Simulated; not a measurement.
Lattice dynamics at Γ of TiO2 (C2/m)

Perturbation theory with PBEsol on the PBEsol cell, ground state and force constants on a 6×6×4 mesh. The values are computed, spin-unpolarised, and not measurements.

The symmetry is C2/m (No. 12, monoclinic); conventional cell a = 12.160 Å, b = 3.730 Å, c = 6.533 Å, β = 107.0°, 11.81 Å³ an atom. Ti has 6 O at 1.76–2.30 Å; Ti has 6 O at 1.85–2.12 Å; O has 3 Ti at 1.85–2.12 Å; O has 3 Ti at 1.92–2.01 Å; O has 2 Ti at 1.76–1.85 Å; O has 4 Ti at 1.95–2.30 Å.

```xyz
12
Lattice="6.0798 -1.8651 -0.0003 6.0798 1.8651 -0.0003 -1.9055 0.0000 6.2487" Properties=species:S:1:pos:R:3 pbc="T T T"
Ti    8.4227    0.0000    4.4758
Ti   -0.1228    0.0000    4.4274
Ti    1.8314    0.0000    1.7724
Ti   10.3769    0.0000    1.8209
O     0.0038    0.0000    2.3115
O     6.4172    0.0000    4.4058
O     1.6193    0.0000    0.0215
O    10.2503    0.0000    3.9367
O     8.2884    0.0000    2.1753
O     8.6348    0.0000    6.2267
O     1.9657    0.0000    4.0729
O     3.8369    0.0000    1.8424
```

Optical modes without the longitudinal term:
```tsv
ω (cm⁻¹)	degeneracy	IR intensity, summed over the level ((D/Å)²/amu)
119	1	0.00
140	1	0.00
153	1	0.00
168	1	5.72
184	1	0.00
186	1	0.00
218	1	10.70
221	1	0.00
244	1	0.00
247	1	26.65
264	1	29.11
271	1	94.02
277	1	24.67
280	1	0.00
307	1	50.19
349	1	0.00
364	1	0.00
373	1	15.47
386	1	76.99
389	1	0.00
428	1	0.00
431	1	154.63
433	1	0.27
457	1	0.00
469	1	0.00
501	1	10.20
542	1	0.00
592	1	0.12
623	1	0.00
639	1	0.00
697	1	45.37
824	1	90.27
835	1	0.00
```

The zone-centre optical frequencies run from 119 to 835 cm⁻¹, none imaginary (the rest of the zone wasn't tested). With the long-range field the highest mode reaches 1011 cm⁻¹. Of the real levels 15 are infrared active, the strongest at 431 cm⁻¹.

The clamped-ion dielectric constant comes out as a tensor with principal values 5.90, 6.12, 6.21. With the ions relaxed, ε⁰ is a tensor with principal values 27.5, 33.5, 34.5. Born charges, averaged over directions: Ti +5.73 to +6.14, O -3.14 to -2.73 e. The program notes that the ground state's band table doesn't vouch for all the bands that the response reads.

For comparison, on the r2SCAN cell the mean ε∞ is 5.53 with r2SCAN (ground state on 6×6×4; least gap 3.20 eV in its run on 8×8×4 and the special points).

Timing: 7 timed runs behind this took 9.2 s to 2.9 min of wall time each (median 23 s), on one NVIDIA H100 GPU, with 2 threads of AMD EPYC 7R13 (Zen 3). Among them: r2SCAN single point (12 atoms), 9.2 s; PBE band structure (12 atoms), 14 s; r2SCAN relaxation (12 atoms), 16 s; PBE relaxation (12 atoms), 23 s; PBEsol relaxation (12 atoms), 26 s; PBEsol phonon run, 2.9 min. The times give a sense of scale, and aren't a controlled comparison. The hosts were shared, and the program was a development build.
